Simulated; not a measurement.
**CaP₂H₂O₇: which input changes reach the field gradients?**

Cell: an entry of the Crystallography Open Database (COD), ions relaxed with PBE at fixed cell.

```cif
data_CaP2H2O7
_symmetry_space_group_name_H-M 'C2/c'
_symmetry_Int_Tables_number 15
_cell_length_a 7.3276
_cell_length_b 8.1282
_cell_length_c 9.7632
_cell_angle_alpha 90.000
_cell_angle_beta 101.239
_cell_angle_gamma 90.000
loop_
_atom_site_label
_atom_site_type_symbol
_atom_site_symmetry_multiplicity
_atom_site_Wyckoff_symbol
_atom_site_fract_x
_atom_site_fract_y
_atom_site_fract_z
Ca Ca 4 a 0.0000 0.0000 0.0000
H H 8 f 0.2879 0.2054 0.3484
P P 8 f 0.6647 0.8862 0.1889
O11 O 8 f 0.7570 0.0247 0.1236
O15 O 8 f 0.8087 0.8267 0.3249
O19 O 8 f 0.5909 0.7425 0.0999
O23 O 4 e 0.5000 0.9771 0.2500
```

One atom of each set is listed; the run and its k-mesh use a cell of 24 atoms with edges of 5.47, 5.47, 9.76 Å.

Reference run. All values are calculated (DFT, PBE, plane waves and PAW, scalar-relativistic, 420 eV cutoff, Γ-centred 5×5×3 k-points, Fermi–Dirac smearing 0.02 eV), not measured.

It gives V_zz (10²¹ V/m²) O23 12.69 (η 0.54), P -5.44 (η 0.80), Ca -3.31 (η 0.96), among others. Each of these runs changes the input as listed (caps on SCF iterations aside):

A. basis.ecutwfc: not typed → 30
B. basis.xc_grid: not typed → 4; scf.n_extra_bands: not typed → 2; kpoints.mp_grid.grid: [5, 5, 3] → [8, 8, 4]

Problem. How does each run end, and how far do the gradients move?

Solution. 

```json
{"run": "A", "O23 V_zz (η)": "4.05 (0.38)", "P V_zz (η)": "4.33 (0.58)", "Ca V_zz (η)": "2.08 (0.40)", "largest change of a gradient tensor, all atoms": "15.87", "note": "converged; cutoff below the recommended one; no gap left"}
{"run": "B", "O23 V_zz (η)": "12.69 (0.54)", "P V_zz (η)": "-5.44 (0.80)", "Ca V_zz (η)": "-3.31 (0.96)", "largest change of a gradient tensor, all atoms": "0.00", "note": "converged"}
```

Run A moves them most, on H (V_zz from 2.09 to 17.96). Run A holds a cutoff far too low, so its numbers aren't properties of the crystal.

On the reference run: The entry's hydrogen positions were far off; the other atoms hardly move on relaxation.

Run times: 3 timed runs behind this (inputs of 24 atoms) needed 3.4 s to 2.9 min of wall time each, on one thread of Intel Xeon 6975P-C (Granite Rapids). Launch command: `dft run input.yaml --threads 1 --pin off --max-ram 3072MiB --backend cpu --events-out ev --progress --plain --runs-dir out`. The hosts were shared, and the program was a development build.
